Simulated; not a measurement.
Level of theory: DFT PBE, scalar-relativistic, plane waves, PAW. Settings: cutoff 420 eV, Γ-centred meshes spaced at most about 0.3 Å⁻¹, and about 0.25 Å⁻¹ or finer for metals (2π included), Gaussian smearing. No spin polarisation.

All energies are static (0 K, no zero-point motion).

Task: Order these relaxed structures of Cs2P3 by energy, lowest first, with the energy over the lowest of them.
A.

```
Cs P
1.0
     0.00000    5.07680    7.66168
     4.78819    0.00000    7.66168
     4.78819    5.07680    0.00000
Cs P
4 6
Direct
  0.25000 0.25000 0.25000
  0.75000 0.75000 0.75000
  0.71874 0.28126 0.71874
  0.28126 0.71874 0.28126
  0.73313 0.12521 0.26687
  0.87479 0.26687 0.12521
  0.26687 0.87479 0.73313
  0.12521 0.73313 0.87479
  0.85763 0.85763 0.14237
  0.14237 0.14237 0.85763
```

B.

```
Cs P
1.0
     2.05421    1.18600   11.36489
    -2.05421    1.18600   11.36489
     0.00000   -2.37200   11.36489
Cs P
2 3
Direct
  0.41208 0.41208 0.41208
  0.58792 0.58792 0.58792
  0.00000 0.00000 0.00000
  0.16677 0.16677 0.16677
  0.83323 0.83323 0.83323
```

Result: A (0 meV/atom), B (672 meV/atom). Forms: A Fmmm; B R-3m. Counting P atoms around Cs (those within 1.25 times the shortest such distance or 1.15 times the sum of covalent radii; a slash parts the counts of unlike sites): A has Cs 8/10; B has Cs 9. A holds P–P units of three or more atoms (shortest 2.17 Å); B holds P–P nets (shortest 2.37 Å). Origin: A, reached from a cell as deposited in COD, among other starts; B, invented.

In R-3m an odd number of electrons in the primitive cell allows no gap without spin; a larger cell or a magnetic state could open one. Cells relaxed within their symmetry can be saddle points. Some types were kept out of the candidates beforehand, so the set may lack a known form.
